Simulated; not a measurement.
Crystal: SnSeS.

```
Sn Se S
1.0
     3.76020    0.00000    0.00000
    -1.88010    3.25643    0.00000
     0.00000    0.00000    6.36403
Sn Se S
1 1 1
Direct
  0.33333 0.66667 0.00765
  0.00000 0.00000 0.75771
  0.66667 0.33333 0.23464
```

The cell comes from a database or a generator and needn't be the stable form of this composition.

| Property | Result |
| --- | --- |
| Program | unnamed code |
| Task | relaxation of cell and atoms |
| Functional | PBEsol |
| Dispersion | D3(BJ)-ATM |
| Potentials or basis | built-in PAW |
| Cutoff | 420 eV (not typed: the program's choice for these potentials) |
| k mesh | 8 × 8 × 4 |
| Occupations | fermi-dirac, width 0.05 eV |
| Spin | no spin polarisation |

At the start: volume 25.98 Å³/atom.

Problem. How do energy, volume and symmetry change on relaxing?

Solution. It ends after 7 steps and the volume is 22.66 Å³/atom (-12.8 %); space group P3m1 (No. 156, to 0.05 Å).

The path:
```csv
step,energy change (eV),largest force (eV/Å),volume (Å³)
1,0.0000,0.0622,77.93
2,-0.0076,0.4943,67.83
3,-0.0761,0.2150,70.51
4,-0.0967,0.0625,68.58
5,-0.0994,0.0085,67.66
6,-0.0995,0.0078,67.98
7,-0.0978,0.0069,67.98
```

Final structure:
```xyz
3
Lattice="3.7115 0.0000 0.0000 -1.8558 3.2143 0.0000 0.0000 0.0000 5.6979" Properties=species:S:1:pos:R:3 pbc="T T T"
Sn    0.0000    2.1429    0.0466
Se    0.0000    0.0000    4.1439
S     1.8558    1.0714    1.5074
```

Caveat: the plane-wave basis is chosen anew once the cell has moved, so the energies of steps on either side of that aren't comparable; the PAW data sets come from PBE, with cores solved anew for the run's functional, which leaves a small shift of forces and pressure.

Run time: the run behind this (3 atoms in its input) took 35 s of wall time on 2 threads of AMD EPYC (Zen 3), with a peak memory of 0.47 GiB. The command was `dft run input.yaml --threads 2 --pin off --max-ram 5632MiB --backend cpu --events-out ev --progress --plain --runs-dir out`. The host was shared with other jobs. The program was a development build.
